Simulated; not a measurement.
The system is ScAs.

```
CELL_PARAMETERS angstrom
0.00000 2.73200 2.73200
2.73200 0.00000 2.73200
2.73200 2.73200 0.00000
ATOMIC_POSITIONS crystal
As 0.50000 0.50000 0.50000
Sc 0.00000 0.00000 0.00000
```

- Program: an electronic-structure code
- Task: relaxation of cell and atoms
- Functional: RPBE
- Dispersion: D4
- Potentials or basis: built-in PAW
- Cutoff: 420 eV (not typed: the program's choice for these potentials)
- k mesh: 8 × 8 × 8
- Occupations: fermi-dirac, width 0.05 eV
- Spin: no spin polarisation

At the start: volume 20.39 Å³/atom.

Problem. Where does the relaxation end?

Solution. It ends after 5 steps and the volume is 19.79 Å³/atom (-2.9 %); space group Fm-3m (No. 225, to 0.05 Å).

Step by step:
| step | energy change (eV) | largest force (eV/Å) | volume (Å³) |
| --- | --- | --- | --- |
| 1 | 0.0000 | 0.0000 | 40.78 |
| 2 | -0.0053 | 0.0000 | 38.77 |
| 3 | -0.0101 | 0.0000 | 39.62 |
| 4 | -0.0101 | 0.0000 | 39.59 |
| 5 | -0.0099 | 0.0000 | 39.59 |

Final structure:
```cif
data_structure
_symmetry_space_group_name_H-M 'P 1'
_symmetry_Int_Tables_number 1
_cell_length_a 3.8255
_cell_length_b 3.8255
_cell_length_c 3.8255
_cell_angle_alpha 60.000
_cell_angle_beta 60.000
_cell_angle_gamma 60.000
_cell_volume 39.59
loop_
_atom_site_label
_atom_site_type_symbol
_atom_site_fract_x
_atom_site_fract_y
_atom_site_fract_z
_atom_site_occupancy
As1 As 0.50000 0.50000 0.50000 1
Sc1 Sc 0.00000 0.00000 0.00000 1
```

Caveat: the plane-wave basis is chosen anew once the cell has moved, so the energies of steps on either side of that aren't comparable; the PAW data sets come from PBE, with cores solved anew for the run's functional, which leaves a small shift of forces and pressure.

Timing: the RPBE+D4 cell relaxation behind this (2 atoms in its input) took 1.8 s of wall time on 2 threads of AMD EPYC 9R45 (Zen 5), with a peak memory of 0.4 GiB. The command was `dft run input.yaml --threads 2 --pin off --max-ram 5632MiB --backend cpu --events-out ev --progress --plain --runs-dir out`. The host was shared, and the program was a development build.
